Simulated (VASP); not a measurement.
# Ti2C (R-3m) in VASP: further runs

One crystal, Ti2C, is run at these levels: LDA; tasks: single point.

All numbers are computed with VASP 6.6.1; they aren't measurements. Logs are shortened: lines on timing, memory, paths and dates and some standing lists are left out, and cuts for length are marked.

### 1 The crystal as given

It takes space group R-3m (No. 166, trigonal). Conventional cell: a = 3.081 Å, b = 3.081 Å, c = 14.441 Å, α = 90.00°, β = 90.00°, γ = 120.00°. Ti (site symmetry 3m) is surrounded by 3 C at 2.11 Å. C (site symmetry -3m) is surrounded by 6 Ti at 2.11 Å.

The cell comes from a database or a generator and needn't be the stable form of this composition.

### 2 Single point, LDA

INCAR

```
PREC = Normal ; ENCUT = 460
EDIFF = 1E-6 ; ISMEAR = 0
SIGMA = 0.05 ; LREAL = False
LASPH = True ; NELM = 100
ALGO = Normal ; ISIF = 2
LWAVE = False ; LCHARG = False
GGA = CA ; ADDGRID = False
```

KPOINTS

```
regular mesh
0
Gamma
  4 4 4
```

POSCAR

```
Ti2C
1.0
    1.5406981810      0.8895225095      4.8137698526
   -1.5406981810      0.8895225095      4.8137698526
    0.0000000000     -1.7790450191      4.8137698526
Ti C
2 1
Direct
    0.7545021700      0.7545021700      0.7545021700
    0.2454978300      0.2454978300      0.2454978300
    0.5000000000      0.5000000000      0.5000000000
```

Potentials or basis: VASP PAW LDA potentials, release 64 (Ti_sv, C).

Run with:

```bash
cat potpaw_LDA.64/Ti_sv/POTCAR potpaw_LDA.64/C/POTCAR > POTCAR
mpirun -np 1 vasp_std > vasp.out
```

OUTCAR:

```text
PREC = Normal
   ENCUT = 460
   EDIFF = 1E-6
   ISMEAR = 0
   LREAL = False
   LASPH = True
   NELM = 100
   ISIF = 2
   GGA = CA

 Found     13 irreducible k-points:

 Following reciprocal coordinates:
            Coordinates               Weight
  0.000000  0.000000  0.000000      1.000000
  0.250000  0.000000 -0.000000      6.000000
  0.500000  0.000000 -0.000000      3.000000
  0.250000  0.250000 -0.000000      6.000000
  0.500000  0.250000 -0.000000     12.000000
 -0.250000  0.250000  0.000000      6.000000
   k-points           NKPTS =     13   k-points in BZ     NKDIM =     13   number of bands    NBANDS=     18
   number of dos      NEDOS =    301   number of ions     NIONS =      3
   total plane-waves  NPLWV =  21952
   dimension x,y,z NGX =    28 NGY =   28 NGZ =   28
   dimension x,y,z NGXF=    56 NGYF=   56 NGZF=   56
   ions per type =               2   1
   NGX,Y,Z   is equivalent  to a cutoff of   9.07,  9.07,  9.07 a.u.
   NGXF,Y,Z  is equivalent  to a cutoff of  18.14, 18.14, 18.14 a.u.
 SYSTEM =  unknown system
   PREC   = normal    normal or accurate (medium, high low for compatibility)
   ISTART =      0    job   : 0-new  1-cont  2-samecut
   ICHARG =      2    charge: 1-file 2-atom 10-const
   ISPIN  =      1    spin polarized calculation?
   LNONCOLLINEAR =      F non collinear calculations
   LSORBIT =      F    spin-orbit coupling
   LASPH  =      T    aspherical Exc in radial PAW
   ENCUT  =  460.0 eV  33.81 Ry    5.81 a.u.   8.97  8.97  8.97*2*pi/ulx,y,z
   NELM   =    100;   NELMIN=  2; NELMDL= -5     # of ELM steps
   EDIFF  = 0.1E-05   stopping-criterion for ELM
   LREAL  =      F    real-space projection
   EDIFFG = 0.1E-04   stopping-criterion for IOM
   NSW    =      0    number of steps for IOM
   IBRION =     -1    ionic relax: 0-MD 1-quasi-New 2-CG
   NFREE  =      0    steps in history (QN), initial steepest desc. (CG)
   ISIF   =      2    stress and relaxation
   ISYM   =      2    0-nonsym 1-usesym 2-fastsym
   POTIM  = 0.5000    time-step for ionic-motion
   TEBEG  =    0.0;   TEEND  =   0.0 temperature during run
   PSTRESS=    0.0 pullay stress
   NELECT =      28.0000    total number of electrons
   NUPDOWN=      -1.0000    fix difference up-down
   EMIN   =  10.00;   EMAX   =-10.00  energy-range for DOS
   EFERMI =   0.00;   METHOD = LEGACY
   ISMEAR =     0;   SIGMA  =   0.05  broadening in eV -4-tet -1-fermi 0-gaus
   EFERMI_NEDOS =   21; number of points for ismear=-14 and -15
   IALGO  =     38    algorithm
   IMIX   =      4    mixing-type and parameters
     AMIX     =   0.40;   BMIX     =  1.00
     AMIX_MAG =   1.60;   BMIX_MAG =  1.00
  volume/ion in A,a.u.               =      13.19        89.04
  Fermi-wavevector in a.u.,A,eV,Ry     =   1.458670  2.756487 28.949376  2.127719
  Thomas-Fermi vector in A             =   2.575328
   LORBIT       =      0    0 simple, 1 ext, 2 COOP (PROOUT), +10 PAW based schemes
   GGA     = CA    functional components
   LHFCALC =     F    Hartree Fock is set to
   AEXX    =    0.0000 exact exchange contribution
   IVDW    =     0    specifies the selected vdW correction
   LEPSILON=     F    determine dielectric tensor
   LRPA    =     F    only Hartree local field effects (RPA)
 non-spin polarized calculation
 Gauss-broadening in eV      SIGMA  =   0.05
  energy-cutoff  :      460.00
  volume of cell :       39.58
 maximum number of plane-waves:       922
   NGX = 17   NGY = 17   NGZ = 17

 number of electron      28.0000000 magnetization

 Free energy of the ion-electron system (eV)
  ---------------------------------------------------
  ext. energy  EPLUGINS =         0.00000000
  ---------------------------------------------------
  free energy    TOTEN  =       -29.28051739 eV

  energy without entropy =      -29.27595077  energy(sigma->0) =      -29.27823408

 E-fermi :   8.2386     XC(G=0): -12.0974

 val. band max:        8.2381275873   @ k =  -0.2500   0.2500   0.0000
 cond. band min:       8.2743416544   @ k =   0.5000   0.0000  -0.0000
 fundamental gap:      0.0362140671
 Fermi energy:         8.2385733524

 k-point     1 :       0.0000    0.0000    0.0000
  band No.  band energies     occupation
      1     -47.8795      2.00000
      2     -47.7730      2.00000
      3     -24.8728      2.00000
      4     -24.3057      2.00000
      5     -24.3057      2.00000
      6     -24.2944      2.00000
[... 10 lines left out ...]
     17      10.0727      0.00000
     18      10.0727      0.00000

 k-point     2 :       0.2500    0.0000   -0.0000
  band No.  band energies     occupation
      1     -47.8415      2.00000
      2     -47.7651      2.00000
      3     -24.7737      2.00000
      4     -24.4830      2.00000
      5     -24.4005      2.00000
      6     -24.3465      2.00000
[... 10 lines left out ...]
     17       9.6495      0.00000
     18      10.4408      0.00000

 k-point     3 :       0.5000    0.0000   -0.0000
  band No.  band energies     occupation
      1     -47.7881      2.00000
      2     -47.7722      2.00000
      3     -24.6762      2.00000
      4     -24.6376      2.00000
      5     -24.5062      2.00000
      6     -24.4666      2.00000
[... 10 lines left out ...]
     17      10.8152      0.00000
     18      10.9936      0.00000

 k-point     4 :       0.2500    0.2500   -0.0000
  band No.  band energies     occupation
      1     -47.8397      2.00000
      2     -47.7668      2.00000
      3     -24.7788      2.00000
      4     -24.5167      2.00000
      5     -24.3919      2.00000
      6     -24.3683      2.00000
[... 10 lines left out ...]
     17      10.0220      0.00000
     18      10.1935      0.00000

 k-point     5 :       0.5000    0.2500   -0.0000
  band No.  band energies     occupation
      1     -47.7939      2.00000
      2     -47.7664      2.00000
      3     -24.7003      2.00000
      4     -24.6365      2.00000
      5     -24.5331      2.00000
      6     -24.4034      2.00000
[... 10 lines left out ...]
     17      10.6185      0.00000
     18      10.9883      0.00000

 k-point     6 :      -0.2500    0.2500    0.0000
  band No.  band energies     occupation
      1     -47.7979      2.00000
      2     -47.7624      2.00000
      3     -24.6814      2.00000
      4     -24.5783      2.00000
      5     -24.5624      2.00000
      6     -24.4497      2.00000
[... 10 lines left out ...]
     17      10.1903      0.00000
     18      11.0743      0.00000

 [... further k-points ...]

------------------------ aborting loop because EDIFF is reached ----------------------------------------

  FORCE on cell =-STRESS in cart. coord.  units (eV):
  Direction    XX          YY          ZZ          XY          YZ          ZX
  --------------------------------------------------------------------------------------
  -------------------------------------------------------------------------------------
  Total       -2.2850494     -2.2850494     -2.3605691      0.0000000      0.0000000     -0.0000000
  in kB      -92.4900658    -92.4900658    -95.5468159      0.0000000      0.0000000     -0.0000000
  external PRESSURE =     -93.5089825 kB  Pullay stress =       0.0000000 kB

 VOLUME and BASIS-vectors are now :
 -----------------------------------------------------------------------------
  energy-cutoff  :      460.00
  volume of cell :       39.58
      direct lattice vectors                 reciprocal lattice vectors
     1.540698181  0.889522510  4.813769853     0.324528195  0.187366441  0.069245798
    -1.540698181  0.889522510  4.813769853    -0.324528195  0.187366441  0.069245798
     0.000000000 -1.779045019  4.813769853     0.000000000 -0.374732882  0.069245798

 POSITION                                       TOTAL-FORCE (eV/Angst)
 -----------------------------------------------------------------------------------
      0.00000     -0.00000     10.89600         0.000000     -0.000000      0.323069
      0.00000     -0.00000      3.54531         0.000000      0.000000     -0.323069
      0.00000     -0.00000      7.22065        -0.000000      0.000000      0.000000
 -----------------------------------------------------------------------------------
    total drift:                               -0.000000      0.000000     -0.000000

  FREE ENERGIE OF THE ION-ELECTRON SYSTEM (eV)
  ---------------------------------------------------
  free  energy   TOTEN  =       -29.2805173918 eV

  energy  without entropy=      -29.2759507750  energy(sigma->0) =      -29.27823408
```

Run time: 7.6 s. Hardware: 1 thread of AMD EPYC 9R14 (Zen 4), shared host; peak memory 0.11 GiB.

The run converged, but some of its settings lie outside the range that counts as converged, so its numbers aren't taken as properties of the crystal.

What came out:

```yaml
Free_energy: -29.2805 eV
Pressure: -9.4 GPa
Largest_force: 0.323 eV/Å
Band_gap_on_the_k_mesh: none (metal or under the smearing width)
```

Caveat: the k mesh is coarse (spacing up to 0.60 Å⁻¹), so the values aren't converged; the cutoff is under 1.25 times the usual one of these potentials, so pressure, stress and relaxed cells hold a basis-set (Pulay) error.

### 3 Single point, LDA

INCAR is that of step 2.

KPOINTS is that of step 2.

POSCAR

```
Ti2C
1.0
    1.5406981810      0.8895225095      4.8137698526
   -1.5406981810      0.8895225095      4.8137698526
    0.0000000000     -1.7790450191      4.8137698526
Ti C
2 1
Direct
    0.7450900000      0.7988020000      0.7202090000
    0.2271710000      0.2861310000      0.2134460000
    0.5076900000      0.5134780000      0.4918170000
```

Potentials or basis: VASP PAW LDA potentials, release 64 (Ti_sv, C).

Run with:

```bash
cat potpaw_LDA.64/Ti_sv/POTCAR potpaw_LDA.64/C/POTCAR > POTCAR
mpirun -np 1 vasp_std > vasp.out
```

Wall time 20 s (1 thread of AMD EPYC 9R14 (Zen 4), shared host); peak memory 0.11 GiB.

The run converged, but some of its settings lie outside the range that counts as converged, so its numbers aren't taken as properties of the crystal.

Results:

```
Free energy            : -29.1712 eV
Pressure               : -5.9 GPa
Largest force          : 1.816 eV/Å
Band gap on the k mesh : none (metal or under the smearing width)
```

Caveat: the k mesh is coarse (spacing up to 0.60 Å⁻¹), so the values aren't converged; the cutoff is under 1.25 times the usual one of these potentials, so pressure, stress and relaxed cells hold a basis-set (Pulay) error.

### 4 Single point, LDA

INCAR

```
PREC = Accurate ; ENCUT = 460
EDIFF = 1E-6 ; ISMEAR = 0
SIGMA = 0.05 ; LREAL = Auto
LASPH = True ; NELM = 100
ALGO = Normal ; ISIF = 2
LWAVE = False ; LCHARG = False
GGA = CA ; ADDGRID = False
```

KPOINTS is that of step 3.

POSCAR

```
Ti2C
1.0
    1.5406981810      0.8895225095      4.8137698526
   -1.5406981810      0.8895225095      4.8137698526
    0.0000000000     -1.7790450191      4.8137698526
Ti C
2 1
Direct
    0.7545021700      0.7545021700      0.7545021700
    0.2454978300      0.2454978300      0.2454978300
    0.5000000000      0.5000000000      0.5000000000
```

Run with:

```bash
cat potpaw_LDA.64/Ti_sv/POTCAR potpaw_LDA.64/C/POTCAR > POTCAR
mpirun -np 1 vasp_std > vasp.out
```

Wall time 24 s (1 thread of AMD EPYC 9R14 (Zen 4), shared host); peak memory 0.13 GiB.

The run converged, but some of its settings lie outside the range that counts as converged, so its numbers aren't taken as properties of the crystal.

What came out:

```
Free energy            : -29.2805 eV
Pressure               : -9.3 GPa
Largest force          : 0.323 eV/Å
Band gap on the k mesh : none (metal or under the smearing width)
```

Caveat: the k mesh is coarse (spacing up to 0.60 Å⁻¹), so the values aren't converged; the cutoff is under 1.25 times the usual one of these potentials, so pressure, stress and relaxed cells hold a basis-set (Pulay) error.

### 5 Single point, LDA

INCAR is that of step 4.

KPOINTS is that of step 4.

POSCAR

```
Ti2C
1.0
    1.5406981810      0.8895225095      4.8137698526
   -1.5406981810      0.8895225095      4.8137698526
    0.0000000000     -1.7790450191      4.8137698526
Ti C
2 1
Direct
    0.7450900000      0.7988020000      0.7202090000
    0.2271710000      0.2861310000      0.2134460000
    0.5076900000      0.5134780000      0.4918170000
```

Potentials or basis: VASP PAW LDA potentials, release 64 (Ti_sv, C).

Run with:

```bash
cat potpaw_LDA.64/Ti_sv/POTCAR potpaw_LDA.64/C/POTCAR > POTCAR
mpirun -np 1 vasp_std > vasp.out
```

OUTCAR:

```text
PREC = Accurate
   ENCUT = 460
   EDIFF = 1E-6
   ISMEAR = 0
   LREAL = Auto
   LASPH = True
   NELM = 100
   ISIF = 2
   GGA = CA

 Found     36 irreducible k-points:

 Following reciprocal coordinates:
            Coordinates               Weight
  0.000000  0.000000  0.000000      1.000000
  0.250000  0.000000 -0.000000      2.000000
  0.000000  0.250000 -0.000000      2.000000
 -0.000000 -0.000000  0.250000      2.000000
  0.500000  0.000000 -0.000000      1.000000
  0.000000  0.500000 -0.000000      1.000000
   k-points           NKPTS =     36   k-points in BZ     NKDIM =     36   number of bands    NBANDS=     18
   number of dos      NEDOS =    301   number of ions     NIONS =      3
   total plane-waves  NPLWV =  46656
   dimension x,y,z NGX =    36 NGY =   36 NGZ =   36
   dimension x,y,z NGXF=    72 NGYF=   72 NGZF=   72
   ions per type =               2   1
   NGX,Y,Z   is equivalent  to a cutoff of  11.66, 11.66, 11.66 a.u.
   NGXF,Y,Z  is equivalent  to a cutoff of  23.32, 23.32, 23.32 a.u.
 SYSTEM =  unknown system
   PREC   = accura    normal or accurate (medium, high low for compatibility)
   ISTART =      0    job   : 0-new  1-cont  2-samecut
   ICHARG =      2    charge: 1-file 2-atom 10-const
   ISPIN  =      1    spin polarized calculation?
   LNONCOLLINEAR =      F non collinear calculations
   LSORBIT =      F    spin-orbit coupling
[... 56 lines left out ...]
 fundamental gap:      0.0580330452
 Fermi energy:         8.1741258259

 k-point     1 :       0.0000    0.0000    0.0000
  band No.  band energies     occupation
      1     -47.8844      2.00000
      2     -47.7380      2.00000
      3     -24.8843      2.00000
      4     -24.3135      2.00000
      5     -24.3001      2.00000
      6     -24.2747      2.00000
[... 103 lines left out ...]
      5     -24.4846      2.00000
      6     -24.4156      2.00000
[... 10 lines left out ...]
     17      10.9278      0.00000
     18      10.9664      0.00000

 [... further k-points ...]

------------------------ aborting loop because EDIFF is reached ----------------------------------------

  FORCE on cell =-STRESS in cart. coord.  units (eV):
  Direction    XX          YY          ZZ          XY          YZ          ZX
  --------------------------------------------------------------------------------------
  -------------------------------------------------------------------------------------
  Total       -1.5936506     -1.4824913     -1.3374668      0.2208755      0.1177268      0.1534150
  in kB      -64.5048856    -60.0055809    -54.1355424      8.9401978      4.7651292      6.2096546
  external PRESSURE =     -59.5486696 kB  Pullay stress =       0.0000000 kB

 VOLUME and BASIS-vectors are now :
 -----------------------------------------------------------------------------
  energy-cutoff  :      460.00
  volume of cell :       39.58
      direct lattice vectors                 reciprocal lattice vectors
     1.540698181  0.889522510  4.813769853     0.324528195  0.187366441  0.069245798
    -1.540698181  0.889522510  4.813769853    -0.324528195  0.187366441  0.069245798
     0.000000000 -1.779045019  4.813769853     0.000000000 -0.374732882  0.069245798

 POSITION                                       TOTAL-FORCE (eV/Angst)
 -----------------------------------------------------------------------------------
     -0.08275      0.09204     10.89886         0.509489     -0.440737      0.256741
     -0.09084      0.07686      3.49840         0.735133     -0.324132      0.822243
     -0.00892      0.03339      7.28316        -1.244621      0.764869     -1.078984
 -----------------------------------------------------------------------------------
    total drift:                                0.001624      0.001218     -0.000798

  FREE ENERGIE OF THE ION-ELECTRON SYSTEM (eV)
  ---------------------------------------------------
  free  energy   TOTEN  =       -29.1712137243 eV

  energy  without entropy=      -29.1685480155  energy(sigma->0) =      -29.16988087
```

It took 67 s on 1 thread of AMD EPYC 9R14 (Zen 4), shared host; peak memory 0.14 GiB.

The run converged, but some of its settings lie outside the range that counts as converged, so its numbers aren't taken as properties of the crystal.

Results:

* Free energy: -29.1712 eV
* Pressure: -6.0 GPa
* Largest force: 1.816 eV/Å
* Band gap on the k mesh: none (metal or under the smearing width)

Caveat: the k mesh is coarse (spacing up to 0.60 Å⁻¹), so the values aren't converged; the cutoff is under 1.25 times the usual one of these potentials, so pressure, stress and relaxed cells hold a basis-set (Pulay) error.

### 6 Single point, LDA

INCAR

```
PREC = Accurate ; ENCUT = 460
EDIFF = 0.01 ; ISMEAR = 0
SIGMA = 0.05 ; LREAL = False
LASPH = True ; NELM = 100
ALGO = Normal ; ISIF = 2
LWAVE = False ; LCHARG = False
GGA = CA ; ADDGRID = False
```

KPOINTS is that of step 5.

POSCAR

```
Ti2C
1.0
    1.5406981810      0.8895225095      4.8137698526
   -1.5406981810      0.8895225095      4.8137698526
    0.0000000000     -1.7790450191      4.8137698526
Ti C
2 1
Direct
    0.7545021700      0.7545021700      0.7545021700
    0.2454978300      0.2454978300      0.2454978300
    0.5000000000      0.5000000000      0.5000000000
```

Potentials or basis: VASP PAW LDA potentials, release 64 (Ti_sv, C).

Run with:

```bash
cat potpaw_LDA.64/Ti_sv/POTCAR potpaw_LDA.64/C/POTCAR > POTCAR
mpirun -np 1 vasp_std > vasp.out
```

Wall time 11 s (1 thread of AMD EPYC 9R14 (Zen 4), shared host); peak memory 0.13 GiB.

The run converged, but some of its settings lie outside the range that counts as converged, so its numbers aren't taken as properties of the crystal.

What came out:

- Free energy: -29.2794 eV
- Pressure: -10.0 GPa
- Largest force: 0.269 eV/Å
- Band gap on the k mesh: none (metal or under the smearing width)

Caveat: the k mesh is coarse (spacing up to 0.60 Å⁻¹), so the values aren't converged; the cutoff is under 1.25 times the usual one of these potentials, so pressure, stress and relaxed cells hold a basis-set (Pulay) error.

### 7 For comparison

An earlier run on the cell as given: functional PBE; potentials or basis VASP PAW PBE potentials, release 64 (Ti_sv, C); cutoff 520 eV; k mesh 10 × 10 × 10; occupations fermi-dirac, width 0.05 eV; no spin polarisation.

- Pressure: 0.7 GPa
- Largest force: 0.043 eV/Å
- Band gap on the k mesh: none (metal or under the smearing width)
